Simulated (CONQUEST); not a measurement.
Crystal: GaN.

```
CELL_PARAMETERS angstrom
3.18693 0.00000 0.00000
0.00000 3.18693 0.00000
0.00000 0.00000 4.50700
ATOMIC_POSITIONS crystal
Ga 0.00000 0.00000 0.00000
Ga 0.50000 0.50000 0.50000
N 0.00000 0.50000 0.75000
N 0.50000 0.00000 0.25000
```

The cell is a database's computed one.

* Program: CONQUEST 1.3
* Task: single point
* Functional: PBE
* Potentials or basis: PseudoDojo NC PBE, SZP, grid cutoff 150 Ha
* k mesh: 8 × 8 × 6
* Occupations: fermi-dirac, width 0.05 eV
* Spin: no spin polarisation

On this cell: pressure 9.9 GPa; largest force zero by symmetry; band gap on the k mesh 2.20 eV.

The same run follows on a disturbed copy (atoms moved at random, drawn with an rms of 0.05 Å):

```
CELL_PARAMETERS angstrom
3.18693 0.00000 0.00000
0.00000 3.18693 0.00000
0.00000 0.00000 4.50700
ATOMIC_POSITIONS crystal
Ga 0.49706 0.50406 0.50237
Ga 0.99706 0.00406 0.00237
N 0.00197 0.49715 0.74535
N 0.50197 0.99715 0.24535
```

Task: What does the disturbed cell give?

Result: The energy moves by +6.1 meV/atom; pressure 10.1 GPa; largest force 0.590 eV/Å; band gap on the k mesh 2.11 eV.

Forces on the atoms (eV/Å):
```
Ga   0.258 -0.278 -0.452
Ga   0.258 -0.278 -0.452
N   -0.249  0.260  0.450
N   -0.249  0.260  0.450
```

The forces don't sum to zero, so they hold noise of the program's grid.

Caveats: the atomic basis is small; the basis of atomic orbitals isn't converged, which shifts pressures, moduli and gaps; the run breaks the cell's symmetry a little (some runs).

A k mesh can miss the band edges.

Time and hardware: of two timed runs behind this (PBE single point), the shorter took 2.4 min of wall time and the longer 2.7 min, on one thread of Intel Xeon Platinum 8259CL (Skylake/Cascade Lake). Launch command: `OMP_NUM_THREADS=1 Conquest`. The hosts were shared with other jobs, which can slow a run.
